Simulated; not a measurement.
Input and command of a calculation (plane waves; scalar-relativistic PAW potentials unless the input names others):

```yaml
crystal:
  lattice:
    - [0.0, 2.0582921666, 2.0582921666]
    - [2.0582921666, 0.0, 2.0582921666]
    - [2.0582921666, 2.0582921666, 0.0]
  atoms:
    - { symbol: Vx, position: [0.0, 0.0, 0.0] }
    - { symbol: "N", position: [0.5, 0.5, 0.5] }
basis:
  ecutwfc: 420
kpoints:
  mp_grid: { grid: [28, 28, 28] }
hamiltonian:
  xc: pbe
scf:
  occupations: { method: gaussian, width: 0.15 }
  max_iter: 50
output:
  forces: true
  eigenvalues: true
  stress: true
```

```bash
dft run input.yaml --threads 1 --pin off --max-ram 2560MiB --backend cpu --events-out ev --progress --plain --runs-dir out
```

What will the program do with this input?

The program refuses it, because of an unknown element (crystal.atoms[0].symbol: "V" → "Vx"). With the sound run's settings it is accepted.

Abridged log:
```
Error: YAML parse error: error: line 7 column 17: `Vx` is not an element symbol (H … Og, case-exact)
 --> <input>:7:17
  |
5 |     - [2.0582921666, 2.0582921666, 0.0]
6 |   atoms:
7 |     - { symbol: Vx, position: [0.0, 0.0, 0.0] }
  |                 ^ `Vx` is not an element symbol (H … Og, case-exact)
8 |     - { symbol: "N", position: [0.5, 0.5, 0.5] }
9 | basis:
  |
```